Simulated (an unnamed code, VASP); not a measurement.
CdTe: VASP beside the unnamed code

Contents of INCAR:

```
SYSTEM = CdTe
PREC = Accurate ; ENCUT = 520
EDIFF = 1E-6 ; ISMEAR = 0
SIGMA = 0.05 ; LREAL = .FALSE.
LASPH = .TRUE. ; NELM = 100
ALGO = Fast ; ISIF = 2
LWAVE = .FALSE. ; LCHARG = .FALSE.
GGA = PS ; NBANDS = 26
```

The input KPOINTS:

```
regular mesh
0
G
  9 9 6
  0 0 0
```

Contents of POSCAR:

```
CdTe
1.0
    5.0021215523      0.0000000000      0.0000000000
   -2.5010607762      4.3319643371      0.0000000000
    0.0000000000      0.0000000000      7.5234429096
Cd Te
2 2
Direct
    0.3333333300      0.6666666700     -0.0035815456
    0.6666666700      0.3333333300      0.4964184544
    0.3333333300      0.6666666700      0.3785815456
    0.6666666700      0.3333333300      0.8785815456
```

Input for the unnamed code:

```yaml
crystal:
  lattice:
    - [5.0021215523, 0.0, 0.0]
    - [-2.5010607762, 4.3319643371, 0.0]
    - [0.0, 0.0, 7.5234429096]
  atoms:
    - { symbol: Cd, position: [0.33333333, 0.66666667, -0.0035815456] }
    - { symbol: Cd, position: [0.66666667, 0.33333333, 0.4964184544] }
    - { symbol: Te, position: [0.33333333, 0.66666667, 0.3785815456] }
    - { symbol: Te, position: [0.66666667, 0.33333333, 0.8785815456] }
basis:
  ecutwfc: 420
kpoints:
  mp_grid: { grid: [9, 9, 6] }
hamiltonian:
  xc: pbesol
scf:
  occupations: { method: gaussian, width: 0.05 }
output:
  forces: true
  stress: true
  eigenvalues: true
```

Alike in both runs: task single point; functional PBEsol; k mesh 9 × 9 × 6; occupations gaussian, width 0.05 eV; no spin polarisation.

```csv
,VASP,unnamed code
version,VASP 6.6.1,unnamed code
potentials or method,"VASP PAW PBE potentials, release 64 (Cd, Te)","scalar-relativistic, plane waves, PAW"
plane-wave cutoff (eV),520,420
valence electrons in the cell,36,72
```

```csv
,VASP,unnamed code,unnamed code less VASP
gap on the k mesh at the Fermi level (eV),0.32,0.33,+0.003
least direct gap on the mesh (eV),0.33,0.34,+0.004
pressure (GPa),-4.5,-4.6,-0.08
largest component of the traceless stress (GPa),1.93,1.90,-0.029
rms of the force components (eV/Å),0.041,0.037,-0.0039
```

Atom by atom the forces differ by 0.004 eV/Å (rms over components). The two sets of potentials don't hold the same shells in valence.

Caveats: the PAW data sets were made with another functional, which shifts forces and pressure a little (VASP); spin-orbit coupling is left out, which moves the levels of the heavy elements.

Time and hardware:

- unnamed code: 40 s of wall time on 1 thread (processor not recorded), started by `dft run input.yaml --threads 1 --pin off --max-ram 1331MiB --backend cpu --events-out ev --progress --plain --runs-dir out`.

Each time is that of a single run on a shared host, so it is rough. A time includes anything else that the run computed. The unnamed code was a development build. These times show the scale of the cost.
